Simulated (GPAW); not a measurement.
Set up this calculation in GPAW 26.7.0, as an ASE script.

| Property | Result |
| --- | --- |
| Task | single point |
| Functional | PBE |
| Potentials or basis | GPAW PAW data sets (gpaw-data 1.2.1) |
| Cutoff | 600 eV |
| Basis | pw |
| k mesh | 8 × 8 × 8 |
| Occupations | gaussian, width 0.011 eV |
| Spin | no spin polarisation |
| Maxiter | 150 |

The structure of YSb lies in POSCAR:

```
YSb
1.0
    0.0000000000      3.0950000000      3.0950000000
    3.0950000000      0.0000000000      3.0950000000
    3.0950000000      3.0950000000      0.0000000000
Sb Y
1 1
Direct
    0.0000000000      0.0000000000      0.0000000000
    0.5000000000      0.5000000000      0.5000000000
```

The input as run:

run.py

```python
from ase.dft.bandgap import bandgap
from ase.io import read, write
from ase.units import GPa
from gpaw import GPAW, PW

atoms = read('POSCAR')

calc = GPAW(mode=PW(600),
            xc='PBE',
            kpts={'size': (8, 8, 8), 'gamma': True},
            occupations={'name': 'methfessel-paxton', 'order': 0, 'width': 0.011},
            nbands=24,
            convergence={'density': 1e-05, 'energy': 1e-05},
            maxiter=150,
            txt='gpaw.txt')
atoms.calc = calc
energy = atoms.get_potential_energy()
forces = atoms.get_forces()
stress = atoms.get_stress()
calc.write('gs.gpw')
write('result.traj', atoms)
print(f'Energy: {energy:.6f} eV')
print('Forces (eV/A):')
print(forces.round(4))
print('Stress (GPa):', (stress / GPa).round(3))
print('Fermi level:', round(calc.get_fermi_level(), 4), 'eV')
print(f'Gap: {bandgap(calc)[0]:.4f} eV, direct: {bandgap(calc, direct=True)[0]:.4f} eV')
```

Potentials or basis: GPAW PAW data sets (gpaw-data 1.2.1), pw.

Command:

```console
$ OMP_NUM_THREADS=1 python run.py
```

Results of the run:

| Quantity | Value |
| --- | --- |
| Pressure | 0.2 GPa |
| Band gap on the k mesh | none (metal or under the smearing width) |

Wall time 22 s on 1 thread of Arm Neoverse V1 (shared host), peak memory 0.18 GiB.
